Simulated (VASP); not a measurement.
The system is BeB2.

```xyz
3
Lattice="2.9297 0.0000 0.0000 -1.4648 2.5372 0.0000 0.0000 0.0000 2.8773" Properties=species:S:1:pos:R:3 pbc="T T T"
B     1.4648    0.8457    1.4387
B     0.0000    1.6915    1.4387
Be    0.0000    0.0000    0.0000
```

The cell comes from a database or a generator and needn't be the stable form of this composition.

```yaml
Program: VASP 6.6.1
Task: single point
Functional: PBE
Potentials_or_basis: VASP PAW PBE potentials, release 64 (B, Be)
Cutoff: 520 eV
k_mesh: 10 × 10 × 9
Occupations: fermi-dirac, width 0.05 eV
Spin: no spin polarisation
```

On this cell: pressure -0.2 GPa; largest force under 0.003 eV/Å; band gap on the k mesh none (metal or under the smearing width).

The same run follows on a disturbed copy (atoms moved at random, drawn with an rms of 0.05 Å):

```
CELL_PARAMETERS angstrom
2.92969 0.00000 0.00000
-1.46485 2.53719 0.00000
0.00000 0.00000 2.87733
ATOMIC_POSITIONS crystal
B 0.65320 0.31093 0.48612
B 0.32251 0.67472 0.49864
Be 0.99713 0.97803 0.01187
```

Q: What does the disturbed cell give?

A: The energy (extrapolated to zero smearing) moves by +22.0 meV/atom; pressure 1.1 GPa; largest force 1.573 eV/Å; band gap on the k mesh none (metal or under the smearing width).

Forces in eV/Å, atoms in the order of the input:
```
B   -0.356  1.386  0.303
B    0.496 -1.473 -0.240
Be  -0.140  0.087 -0.063
```

Stress tensor (GPa, compression positive):
```
-5.19  2.18  0.54
 2.18  8.28 -0.55
 0.54 -0.55  0.32
```

Of two timed runs behind this (PBE single point; inputs of 3 atoms), the shorter needed 8.7 s of wall time and the longer 46 s, on one MPI rank of Intel Xeon Platinum 8488C (Sapphire Rapids). Launch command: `mpirun -np 1 vasp_std > vasp.out`. The hosts were shared with other jobs.
